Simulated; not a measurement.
**What DFT gives for P2Pd3S8**

```
CELL_PARAMETERS angstrom
6.87347 0.00000 0.00000
-3.43674 5.95260 0.00000
0.00000 0.00000 7.27868
ATOMIC_POSITIONS crystal
Pd 0.50000 0.00000 0.00000
Pd 0.00000 0.50000 0.00000
Pd 0.50000 0.50000 0.00000
S 0.17400 0.82600 0.17700
S 0.17400 0.34800 0.17700
S 0.65200 0.82600 0.17700
S 0.82600 0.17400 0.82300
S 0.34800 0.17400 0.82300
S 0.82600 0.65200 0.82300
P 0.33330 0.66670 0.30000
P 0.66670 0.33330 0.70000
S 0.33330 0.66670 0.58000
S 0.66670 0.33330 0.42000
```

Single point with PBE, no spin polarisation. Cutoff 420 eV, PAW datasets, 5×5×4 Γ-centred k mesh, fermi-dirac filling (width 0.1 eV).

(1) Is it stable against the elements?

(2) Metal or insulator? Give the gap.

(3) Is the cell too large or too small?

(4) What is the character of the valence top and the conduction bottom?

(5) Which atom feels the largest force, and which way?

(6) Which element gives electrons and which takes them?

Origin: a database entry at a rescaled volume. Caveats: forces this large suggest misplaced atoms in the database entry; atoms or cell far from equilibrium.

## Answers

(1) -0.26 eV an atom against the elements' usual phases (free molecules for gases, crystals otherwise, with no correction for O₂ or N₂), so it is bound against them; other compounds may still compete. Relaxing would lower it.

(2) The gap is 1.06 eV, direct at the points sampled. A semilocal functional usually gives too small a gap.

(3) The pressure is 2.5 GPa (compression positive), so with the atoms held at these fractions the cell would first expand; the forces are large, so a full relaxation may end otherwise. The principal stresses 1.3, 3.0, 3.0 GPa differ, so its shape would change too.

(4) Within 0.7 eV of the edges, the states project mainly on S p (74 %) and Pd d (21 %) below the gap and on S p (56 %) and Pd d (30 %) above it.

(5) The largest is on P10 (and as large on other atoms): 3.83 eV/Å, components (0.00, 0.00, 3.83). It makes 0° with the line to a nearest neighbour, S12 at 2.04 Å, pointing towards it.

(6) Bader charges in e: P +1.23, Pd +0.34, S -0.58 to -0.39. In the mean P gives up most and S takes most.

The run behind this (13 atoms in its input) took 3.1 min on one thread (processor not recorded). The program was a development build.
